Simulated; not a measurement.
# Compressing Ga2AsP: a fit and a missing row

Ga2AsP, R3m, a = 3.976 Å, c = 19.494 Å. The structure is a Materials Project entry; whether it is the stable form wasn't checked. The program: PBE, PAW, 420 eV, Γ-centred 12×12×12 mesh on 4 atoms, Gaussian smearing 0.02 eV; no spin polarisation. Shape and atoms are relaxed at each volume; pressure is positive in compression.

```
V (Å³/atom) P (GPa)
     20.910     4.86
     21.577        ?
     22.244     0.00
     22.912    -1.88
     23.579    -3.46
```

Problem. Take V0 = 22.244 Å³/atom, fit the third-order Birch–Murnaghan form to the other rows, and predict the missing pressure.

Solution. With the Eulerian strain f = ½[(V0/V)^(2/3) − 1] and y = P/[3f(1 + 2f)^(5/2)], the form is the line y = B0 + 1.5 B0 (B0′ − 4) f. Rows (f, y): 0.02105, 69.4; -0.00977, 67.4; -0.01906, 66.7. Means f = -0.002593, y = 67.833; Σ(Δf)² = 0.0008817, ΣΔfΔy = 0.05881; the slope is their ratio. y = 68.01 + 66.71 f GPa, so B0 = 68.0 GPa and B0′ = 4 + 2 × (66.71)/(3 × 68.01) = 4.65. At V = 21.577, f = 0.01025, y = 68.69 and P = 2.22 GPa. The run gave 2.23 GPa, so the fit is 0.01 GPa too low, a small miss on the scale of the series.

Wall times with 4 atoms in the input, where recorded: PBE cell relaxation, 1.9 min on one thread of Arm Neoverse V1; PBE fixed-volume relaxation (4 runs), 2.8 to 3.3 min each on one thread of Intel Xeon at 2.7 GHz. This isn't a like-for-like benchmark. The hosts were shared, so the times are rough. The program was a development build.
